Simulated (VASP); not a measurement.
Wanted: the native input for a VASP 6.6.1 run.

* Task: single point
* Functional: PBE
* Potentials or basis: VASP PAW PBE potentials, release 64 (Cu, Au)
* Cutoff: 520 eV
* k mesh: 16 × 16 × 12
* Occupations: gaussian, width 0.1 eV
* Spin: no spin polarisation
* Dipole correction: no
* Further INCAR settings: ALGO = Fast; EDIFF = 1e-06; NBANDS = 18

The structure of CuAu lies in POSCAR:

```
CuAu
1.0
    2.8712709548      0.0000000000      0.0000000000
    0.0000000000      2.8712709548      0.0000000000
    0.0000000000      0.0000000000      3.6404473272
Cu Au
1 1
Direct
    0.5000000000      0.5000000000      0.5000000000
    0.0000000000      0.0000000000      0.0000000000
```

These files were run (other wordings do the same):

INCAR

```
PREC = Accurate ; ENCUT = 520
EDIFF = 1E-6 ; ISMEAR = 0
SIGMA = 0.1 ; LREAL = False
LASPH = True ; NELM = 100
ALGO = Fast ; ISIF = 2
LWAVE = False ; LCHARG = False
GGA = PE ; NBANDS = 18
```

KPOINTS

```
regular mesh
0
Gamma
  16 16 12
```

Potentials or basis: VASP PAW PBE potentials, release 64 (Cu, Au).

Command:

```console
$ cat potpaw_PBE.64/Cu/POTCAR potpaw_PBE.64/Au/POTCAR > POTCAR
$ mpirun -np 1 vasp_std > vasp.out
```

Results of the run:

- Pressure: 0.1 GPa
- Band gap on the k mesh: none (metal or under the smearing width)

It took 2.2 min on 1 thread of Intel(R) Xeon(R) Platinum 8259CL CPU @ 2.50GHz (Skylake/Cascade Lake), with other jobs on the host, peak memory 0.29 GiB.
